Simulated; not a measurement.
BaSi$_{2}$: what symmetry allows forces and stress to be

```yaml
crystal:
  lattice:
    - [3.87018, 0.00000, 0.00000]
    - [-1.93509, 3.35168, 0.00000]
    - [0.00000, 0.00000, 5.57683]
  atoms:
    - { symbol: Ba, position: [0.00000, 0.00000, 0.97384] }
    - { symbol: Si, position: [0.33333, 0.66667, 0.44124] }
    - { symbol: Si, position: [0.66667, 0.33333, 0.58492] }
```

These are results of an electronic-structure code, DFT PBE, scalar-relativistic, plane waves, PAW, not measurements.

Plane waves to 420 eV, a k mesh through Γ of 12×12×8 on the computed 3-atom cell and Gaussian smearing (0.10 eV); no spin polarisation.

This distorted cell has space group P3m1, with 6 operations.

Task: Without a calculation: in which directions can each atom feel a force?

Result: A force must be left unchanged by every operation that keeps its atom in place, so it lies in the space that those operations leave fixed. Atoms that the group maps onto each other feel forces of one size.
```csv
atom,site symmetry,operations at the site,equivalent to atom,allowed force (Cartesian)
Ba1,3m.,6,1,"along (0.00, 0.00, 1.00)"
Si2,3m.,6,2,"along (0.00, 0.00, 1.00)"
Si3,3m.,6,3,"along (0.00, 0.00, 1.00)"
```

That leaves 3 independent force components of 9, tied by 1 condition that the forces sum to zero, so 2 remain. A relaxation in this cell that keeps the symmetry moves the atoms in these directions alone.

Task: And the stress tensor?

Result: It must be invariant under the point group, which leaves 2 independent components: yz, xz, xy vanish; xx = yy.

Task: Do the computed values obey this?

Result: Yes. Forces (eV/Å):
```
Ba1  0.000  0.000  0.726
Si2  0.000  0.000 -0.209
Si3  0.000  0.000 -0.517
```

Stress (GPa, compression positive, xx yy zz yz xz xy): 7.60 7.60 0.80 0.00 0.00 0.00. The program imposes the same operations on density, forces and stress, so this confirms the analysis and is no independent test of the calculation.

The PBE single point behind this (3 atoms in its input) took 19 s of wall time on one thread (processor not recorded). The program was a development build.
